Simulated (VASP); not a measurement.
Crystal: YSb.

```xyz
2
Lattice="0.0000 3.0950 3.0950 3.0950 0.0000 3.0950 3.0950 3.0950 0.0000" Properties=species:S:1:pos:R:3 pbc="T T T"
Sb    0.0000    0.0000    0.0000
Y     3.0950    3.0950    3.0950
```

```yaml
Program: VASP 6.6.1
Task: relaxation of cell and atoms
Functional: BLYP
Dispersion: D3(BJ)
Potentials_or_basis: VASP PAW PBE potentials, release 64 (Sb, Y_sv)
Cutoff: 600 eV
k_mesh: 8 × 8 × 8
Occupations: fermi-dirac, width 0.05 eV
Spin: no spin polarisation
```

At the start: pressure -2.0 GPa; volume 29.65 Å³/atom.

Q: How do energy, volume and symmetry change on relaxing?

A: Over 3 steps the energy falls by 6.1 meV/atom and the volume is 28.70 Å³/atom (-3.2 %); space group Fm-3m (No. 225, to 0.05 Å).

The path:
| step | energy change (eV) | largest force (eV/Å) | pressure (GPa) | volume (Å³) |
| --- | --- | --- | --- | --- |
| 1 | 0.0000 | 0.0000 | -2.01 | 59.29 |
| 2 | -0.0066 | 0.0000 | 1.50 | 56.16 |
| 3 | -0.0123 | 0.0000 | -0.01 | 57.40 |

Final structure:
```yaml
crystal:
  lattice:
    - [0.00000, 3.06162, 3.06162]
    - [3.06162, 0.00000, 3.06162]
    - [3.06162, 3.06162, 0.00000]
  atoms:
    - { symbol: Sb, position: [0.00000, 0.00000, 0.00000] }
    - { symbol: Y, position: [0.50000, 0.50000, 0.50000] }
```

Caveat: the PAW data sets were made with another functional, which shifts forces and pressure a little; pairwise dispersion overbinds metals, which lowers pressure and volume.

The BLYP+D3(BJ) cell relaxation behind this (2 atoms in its input) needed 98 s on one MPI rank of AMD EPYC 9R45 (Zen 5). The command was `mpirun -np 1 vasp_std > vasp.out`. The host was shared with other jobs, which can slow a run.
